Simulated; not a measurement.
# CrN (Fm-3m): one cell, many starting occupations (series 2), part 2 of 2

DFT+U has many self-consistent solutions. How far apart do the states of CrN (Fm-3m) lie when only the starting occupations change? Cell and atoms stay fixed.

DFT LDA+U (U_eff = 5 eV on Cr d, around-mean-field double counting), plane waves, PAW. Earlier steps stand in the parts before.

### 4 Random orbitals: fully mixed, first filling

File input.yaml:

```yaml
crystal:
  lattice:
    - [0.0, 2.07200177, 2.07200177]
    - [2.07200177, 0.0, 2.07200177]
    - [2.07200177, 2.07200177, 0.0]
  atoms:
    - { symbol: Cr, position: [0.0, 0.0, 0.0], spin: 3.0 }
    - { symbol: "N", position: [0.5, 0.5, 0.5] }
basis:
  ecutwfc: 420
  ecutrho_ratio: 4
kpoints:
  mp_grid: { grid: [8, 8, 8] }
hamiltonian:
  xc: lda
  hubbard:
    sites:
      - { site: 0, l: d, u_eff: 5.0, starting_ns: [{ spin: up, occupation_matrix: s0up }, { spin: down, occupation_matrix: s0down }] }
    double_counting: amf
    occupation_matrices:
      s0up:
        matrix:
          - [0.52741, 0.31233, -0.02394, -0.30329, 0.18565]
          - [0.31233, 0.68635, 0.17863, 0.07397, -0.23255]
          - [-0.02394, 0.17863, 0.55512, 0.34174, 0.26971]
          - [-0.30329, 0.07397, 0.34174, 0.45203, -0.09764]
          - [0.18565, -0.23255, 0.26971, -0.09764, 0.7291]
      s0down:
        matrix:
          - [0.02, 0.0, 0.0, 0.0, 0.0]
          - [0.0, 0.02, 0.0, 0.0, 0.0]
          - [0.0, 0.0, 0.02, 0.0, 0.0]
          - [0.0, 0.0, 0.0, 0.02, 0.0]
          - [0.0, 0.0, 0.0, 0.0, 0.02]
    ns_hold: until_converged
scf:
  occupations: { method: gaussian, width: 0.05 }
  lower_state_search: "off"
  max_iter: 150
output:
  forces: true
  stress: true
  eigenvalues: true
  populations: true
  hubbard: { sites: [{ site: 0, l: d }] }
magnetization:
  spin_polarized: true
```

The typed matrices are held until the SCF converges, then released.

Command:

```console
$ dft run input.yaml --threads 2 --pin off --max-ram 3072MiB --backend cpu --events-out ev --progress --plain --runs-dir out
```

Standard output (excerpt; [...] marks lines left out):

```text
Warning: crystal.symmetry: narrowed to the stabiliser of the occupation matrices — unitary ops 48 → 2; lowered by the specified shell (site 0, l: d); largest admitted image defect 2.2e-16, smallest excluded 4.1e-1 — at a splitting's scale: the group the occupation matrices' own texture admits
Warning: RAYON_NUM_THREADS=2 ignored (pool sized by the plan → 2); use --threads N
Cr: projections on atomic orbitals take those of the free atom [Ne] 3s2 3p6 3d5 4s1, of charge +0.00 (hamiltonian.pseudopotentials.projection_atoms); the dataset's partial waves leave at most 7.0e-7 of an orbital's norm unspanned inside its sphere
N: projections on atomic orbitals take those of the free atom [He] 2s2 2p3, of charge +0.00 (hamiltonian.pseudopotentials.projection_atoms); the dataset's partial waves leave at most 9.3e-9 of an orbital's norm unspanned inside its sphere
[...]
Pseudopotentials: kind: paw
Pseudopotential: Cr, paw, valence charge 14, recommended cutoff 420 eV (normal), Cr.paw
Pseudopotential: N, paw, valence charge 5, recommended cutoff 420 eV (normal), N.paw
Functional definition: SPW92
[...]
Crystal: 2 atoms, lattice volume = 17.791 Å³
Basis set: ecut = 420 eV, 331 PW (Γ)
[...]
WARN: hamiltonian.hubbard: on 2 of 2 specified blocks the occupation matrix of this SCF's result fails the test of the specified filling. At site 0 ↑ (sites count from 0 in the list of atoms of the cell that this SCF solves) the least filled combination of the orbitals specified full has [...]
  P = ⅓ Tr σ = -7.4583 GPa (-74.583 kbar)
--- Band table (eV; the first three rows and the last of 520) ---
  k-point 0 ↑: bands = ["-55.2802", "-27.0742", "-27.0731", "-26.3937", "-0.2788", "12.4368", "12.4370", "15.4635", "15.4636", "15.5231", "16.9331", "16.9335", "17.6890", "22.9318", "31.7667"]
[...]
Occupation matrices written to <dir>
--- Löwdin populations: 2 sites ---
  site symbol       q [e]    m [muB]
     0     Cr     13.0538     0.8269
     1      N      5.8676     0.1677
  spilling = 0.004134 (of n_electrons = 19.000000)
--- Occupation matrices: 1 shell (run DFT+U table (all-electron-ortho-atomic); ε = 8.39e-3) ---
  Cr0 d_3D: site group Oh (m-3m)
  Cr0 d_3D up     Tr n = 2.7301  λ = 0.114 0.321 0.321 0.986 0.986  [xy 0.33 (T2g 1.00) T2g(1.00) | 2× z2 0.50 (Eg 1.00) Eg(1.00) | 2× xz 0.33 (T2g 1.00) T2g(1.00)]
  Cr0 d_3D dn     Tr n = 1.9157  λ = 0.130 0.130 0.346 0.346 0.965  [2× xz 0.33 (T2g 1.00) T2g(1.00) | 2× z2 0.50 (Eg 1.00) Eg(1.00) | xy 0.33 (T2g 1.00) T2g(1.00)]
  specified occupation → Cr0 d_3D up: matrix, ‖Δ‖_F = 0.9108, Tr Δ = +0.2199, displaced = 0.8011, d_λ = 0.7217; orbital distance = 0.9364
  specified occupation → Cr0 d_3D dn: matrix, ‖Δ‖_F = 1.0627, Tr Δ = -1.8157, displaced = 0.9078, d_λ = 1.0627; orbital distance = 0.0000
  Tr n, λ and their labels are of the run-group-symmetrised matrices; stabiliser: 4 of 96 elements of G0×{1,Θ} (closed), max defect 9.2e-4 at τ = 1.8e-3
```

Wall time 16 s (2 threads of Arm Neoverse V2, shared host); peak memory 0.42 GiB.

End state: a gap on the mesh of 0.19 eV, pressure -7.5 GPa, moments in spheres Cr 0.73; N 0.13 μB, largest force component 0.00 eV/Å, 2 symmetry operations imposed. The program reports that the typed filling wasn't kept.

How the shells are filled (orbitals counted by the eigenvalues of the occupation matrices):

| shell | channel | electrons | over 0.8 | 0.2 to 0.8 | under 0.2 |
| --- | --- | --- | --- | --- | --- |
| Cr 3d (atom 1) | up | 2.73 | 2 | 2 | 1 |
| Cr 3d (atom 1) | down | 1.92 | 1 | 2 | 2 |

### 5 Random orbitals: single harmonics, first filling

input.yaml: that of step 4 with these lines changed.

```diff
@@ -22,7 +22,7 @@
         matrix:
-          - [0.52741, 0.31233, -0.02394, -0.30329, 0.18565]
-          - [0.31233, 0.68635, 0.17863, 0.07397, -0.23255]
-          - [-0.02394, 0.17863, 0.55512, 0.34174, 0.26971]
-          - [-0.30329, 0.07397, 0.34174, 0.45203, -0.09764]
-          - [0.18565, -0.23255, 0.26971, -0.09764, 0.7291]
+          - [0.02, 0.0, 0.0, 0.0, 0.0]
+          - [0.0, 0.97, 0.0, 0.0, 0.0]
+          - [0.0, 0.0, 0.02, 0.0, 0.0]
+          - [0.0, 0.0, 0.0, 0.97, 0.0]
+          - [0.0, 0.0, 0.0, 0.0, 0.97]
       s0down:
@@ -34,3 +34,3 @@
           - [0.0, 0.0, 0.0, 0.0, 0.02]
-    ns_hold: until_converged
+    ns_hold: { iters: 12 }
 scf:
```

The typed matrices put 0.97 on the chosen orbitals and 0.02 on the others, and are held for 12 cycles.

Command:

```console
$ dft run input.yaml --threads 2 --pin off --max-ram 3072MiB --backend cpu --events-out ev --progress --plain --runs-dir out
```

Standard output (excerpt; [...] marks lines left out):

```text
Warning: crystal.symmetry: narrowed to the stabiliser of the occupation matrices — unitary ops 48 → 8; lowered by the specified shell (site 0, l: d); largest admitted image defect 4.4e-16, smallest excluded 7.1e-1 — at a splitting's scale: the group the occupation matrices' own texture admits
Warning: RAYON_NUM_THREADS=2 ignored (pool sized by the plan → 2); use --threads N
Cr: projections on atomic orbitals take those of the free atom [Ne] 3s2 3p6 3d5 4s1, of charge +0.00 (hamiltonian.pseudopotentials.projection_atoms); the dataset's partial waves leave at most 7.0e-7 of an orbital's norm unspanned inside its sphere
N: projections on atomic orbitals take those of the free atom [He] 2s2 2p3, of charge +0.00 (hamiltonian.pseudopotentials.projection_atoms); the dataset's partial waves leave at most 9.3e-9 of an orbital's norm unspanned inside its sphere
[...]
[... 4 set-up lines as earlier in the session ...]
[...]
Crystal: 2 atoms, lattice volume = 17.791 Å³
Basis set: ecut = 420 eV, 331 PW (Γ)
[...]
WARN: hamiltonian.hubbard: on 2 of 2 specified blocks the occupation matrix of this SCF's result fails the test of the specified filling. At site 0 ↑ (sites count from 0 in the list of atoms of the cell that this SCF solves) the least filled combination of the orbitals specified full has [...]
--- Band table (eV; the first three rows and the last of 190) ---
  k-point 0 ↑: bands = ["-55.0964", "-27.1208", "-26.4477", "-26.4477", "-0.2988", "12.5055", "12.5055", "15.3987", "15.4811", "15.4811", "17.0299", "17.1945", "17.8294", "22.9234", "31.7521"]
[...]
Occupation matrices written to <dir>
--- Löwdin populations: 2 sites ---
  site symbol       q [e]    m [muB]
     0     Cr     13.0606     0.8109
     1      N      5.8625     0.1656
  spilling = 0.004044 (of n_electrons = 19.000000)
--- Occupation matrices: 1 shell (run DFT+U table (all-electron-ortho-atomic); ε = 2.10e-3) ---
  Cr0 d_3D: site group Oh (m-3m)
  Cr0 d_3D up     Tr n = 2.7267  λ = 0.119 0.301 0.324 0.991 0.991  [yz 1.00 (T2g 1.00) T2g(1.00) | x2-y2 0.75 (Eg 1.00) Eg(1.00) | z2 0.75 (Eg 1.00) Eg(1.00) | 2× xz 0.50 (T2g 1.00) T2g(1.00)]
  Cr0 d_3D dn     Tr n = 1.9281  λ = 0.132 0.132 0.321 0.352 0.990  [2× xz 0.50 (T2g 1.00) T2g(1.00) | z2 0.75 (Eg 1.00) Eg(1.00) | x2-y2 0.75 (Eg 1.00) Eg(1.00) | yz 1.00 (T2g 1.00) T2g(1.00)]
  specified occupation → Cr0 d_3D up: matrix, ‖Δ‖_F = 0.7347, Tr Δ = +0.2233, displaced = 0.5517, d_λ = 0.7122; orbital distance = 1.2248
  specified occupation → Cr0 d_3D dn: matrix, ‖Δ‖_F = 1.0806, Tr Δ = -1.8281, displaced = 0.9141, d_λ = 1.0806; orbital distance = 0.0000
  Tr n, λ and their labels are of the run-group-symmetrised matrices; stabiliser: 16 of 96 elements of G0×{1,Θ} (closed), max defect 4.0e-6 at τ = 4.5e-4
```

Wall time 4.8 s (2 threads of Arm Neoverse V2, shared host); peak memory 0.32 GiB.

It ends with no gap, pressure -2.8 GPa, moments in spheres Cr 0.71; N 0.12 μB, largest force component 0.00 eV/Å, 8 symmetry operations imposed. The program reports that the typed filling wasn't kept.

How the shells are filled (orbitals counted by the eigenvalues of the occupation matrices):

| shell | channel | electrons | over 0.8 | 0.2 to 0.8 | under 0.2 |
| --- | --- | --- | --- | --- | --- |
| Cr 3d (atom 1) | up | 2.73 | 2 | 2 | 1 |
| Cr 3d (atom 1) | down | 1.93 | 1 | 2 | 2 |

### 6 Random orbitals: fully mixed, one electron more

input.yaml: that of step 5 with these lines changed.

```diff
@@ -6,3 +6,3 @@
   atoms:
-    - { symbol: Cr, position: [0.0, 0.0, 0.0], spin: 3.0 }
+    - { symbol: Cr, position: [0.0, 0.0, 0.0], spin: 4.0 }
     - { symbol: "N", position: [0.5, 0.5, 0.5] }
@@ -22,7 +22,7 @@
         matrix:
-          - [0.02, 0.0, 0.0, 0.0, 0.0]
-          - [0.0, 0.97, 0.0, 0.0, 0.0]
-          - [0.0, 0.0, 0.02, 0.0, 0.0]
-          - [0.0, 0.0, 0.0, 0.97, 0.0]
-          - [0.0, 0.0, 0.0, 0.0, 0.97]
+          - [0.67294, -0.10609, 0.18036, 0.12731, -0.36602]
+          - [-0.10609, 0.93211, 0.06441, 0.04547, -0.13072]
+          - [0.18036, 0.06441, 0.8605, -0.0773, 0.22223]
+          - [0.12731, 0.04547, -0.0773, 0.91544, 0.15687]
+          - [-0.36602, -0.13072, 0.22223, 0.15687, 0.51901]
       s0down:
@@ -34,3 +34,3 @@
           - [0.0, 0.0, 0.0, 0.0, 0.02]
-    ns_hold: { iters: 12 }
+    ns_hold: until_converged
 scf:
```

The typed matrices are held until the SCF converges, then released.

Command:

```console
$ dft run input.yaml --threads 2 --pin off --max-ram 3072MiB --backend cpu --events-out ev --progress --plain --runs-dir out
```

Standard output (excerpt; [...] marks lines left out):

```text
Warning: crystal.symmetry: narrowed to the stabiliser of the occupation matrices — unitary ops 48 → 2; lowered by the specified shell (site 0, l: d); largest admitted image defect 4.4e-16, smallest excluded 3.1e-1 — at a splitting's scale: the group the occupation matrices' own texture admits
Warning: RAYON_NUM_THREADS=2 ignored (pool sized by the plan → 2); use --threads N
Cr: projections on atomic orbitals take those of the free atom [Ne] 3s2 3p6 3d5 4s1, of charge +0.00 (hamiltonian.pseudopotentials.projection_atoms); the dataset's partial waves leave at most 7.0e-7 of an orbital's norm unspanned inside its sphere
N: projections on atomic orbitals take those of the free atom [He] 2s2 2p3, of charge +0.00 (hamiltonian.pseudopotentials.projection_atoms); the dataset's partial waves leave at most 9.3e-9 of an orbital's norm unspanned inside its sphere
[...]
[... 4 set-up lines as earlier in the session ...]
[...]
Crystal: 2 atoms, lattice volume = 17.791 Å³
Basis set: ecut = 420 eV, 331 PW (Γ)
[...]
WARN: hamiltonian.hubbard: on 2 of 2 specified blocks the occupation matrix of this SCF's result fails the test of the specified filling. At site 0 ↑ (sites count from 0 in the list of atoms of the cell that this SCF solves) the least filled combination of the orbitals specified full has [...]
  P = ⅓ Tr σ = -7.4563 GPa (-74.563 kbar)
--- Band table (eV; the first three rows and the last of 520) ---
  k-point 0 ↑: bands = ["-55.2801", "-27.0737", "-27.0736", "-26.3937", "-0.2788", "12.4368", "12.4369", "15.4636", "15.4636", "15.5232", "16.9333", "16.9333", "17.6891", "22.9318", "31.7667", "35.9206"]
[...]
Occupation matrices written to <dir>
--- Löwdin populations: 2 sites ---
  site symbol       q [e]    m [muB]
     0     Cr     13.0538     0.8269
     1      N      5.8676     0.1677
  spilling = 0.004134 (of n_electrons = 19.000000)
--- Occupation matrices: 1 shell (run DFT+U table (all-electron-ortho-atomic); ε = 4.97e-3) ---
  Cr0 d_3D: site group Oh (m-3m)
  Cr0 d_3D up     Tr n = 2.7301  λ = 0.114 0.321 0.321 0.986 0.986  [xy 0.33 (T2g 1.00) T2g(1.00) | 2× z2 0.50 (Eg 1.00) Eg(1.00) | 2× xz 0.33 (T2g 1.00) T2g(1.00)]
  Cr0 d_3D dn     Tr n = 1.9157  λ = 0.130 0.130 0.346 0.346 0.965  [2× yz 0.33 (T2g 1.00) T2g(1.00) | 2× x2-y2 0.50 (Eg 1.00) Eg(1.00) | xy 0.33 (T2g 1.00) T2g(1.00)]
  specified occupation → Cr0 d_3D up: matrix, ‖Δ‖_F = 1.2878, Tr Δ = +1.1699, displaced = 1.2636, d_λ = 0.9223; orbital distance = 1.2418
  specified occupation → Cr0 d_3D dn: matrix, ‖Δ‖_F = 1.0627, Tr Δ = -1.8157, displaced = 0.9078, d_λ = 1.0627; orbital distance = 0.0000
  Tr n, λ and their labels are of the run-group-symmetrised matrices; stabiliser: 12 of 96 elements of G0×{1,Θ} (closed), max defect 1.1e-4 at τ = 1.1e-3
```

Wall time 22 s (2 threads of Arm Neoverse V2, shared host); peak memory 0.42 GiB.

End state: a gap on the mesh of 0.19 eV, pressure -7.5 GPa, moments in spheres Cr 0.73; N 0.13 μB, largest force component 0.00 eV/Å, 2 symmetry operations imposed. The program reports that the typed filling wasn't kept.

How the shells are filled (orbitals counted by the eigenvalues of the occupation matrices):

| shell | channel | electrons | over 0.8 | 0.2 to 0.8 | under 0.2 |
| --- | --- | --- | --- | --- | --- |
| Cr 3d (atom 1) | up | 2.73 | 2 | 2 | 1 |
| Cr 3d (atom 1) | down | 1.92 | 1 | 2 | 2 |

### 7 Results

The summary covers parts 1 to 2.

Energies count from the lowest free state and have the smearing extrapolated to zero.

| start | energy (meV/atom) | gap (eV) | pressure (GPa) | largest moment (μB) | SCF cycles | time |
| --- | --- | --- | --- | --- | --- | --- |
| random orbitals: fully mixed, one electron more | 0.0 | 0.19 | -7.5 | 0.73 | 54 | 22 s |
| random orbitals: fully mixed, first filling | 0.0 | 0.19 | -7.5 | 0.73 | 41 | 16 s |
| random orbitals: drawn by pairs, first filling (earlier series) | 21.0 | metal | -6.5 | 0.71 | 51 | 19 s |
| random orbitals: single harmonics, first filling | 85.3 | metal | -2.8 | 0.71 | 28 | 4.8 s |
| from atoms, default search | 350.5 | metal | -5.0 | 2.09 | 22 | 2.7 s |
| random orbitals: single harmonics, second filling | 594.4 | metal | -26.2 | 0.88 | 49 | 4.6 s |

The 6 free runs end at 5 energies more than 1 meV/atom apart (states closer than that can still differ), spread over 594 meV/atom; the lowest came from «random orbitals: fully mixed, one electron more» and 1 more start. Their gaps on the mesh range from zero to 0.19 eV, so the gap depends on the state reached. The run with the program's default settings ends 351 meV/atom above the lowest one found. Around-mean-field double counting penalises high spin, so low-spin or metallic winners can come from that choice. The lowest state found need not be the ground state, and the geometry wasn't relaxed for any of them.
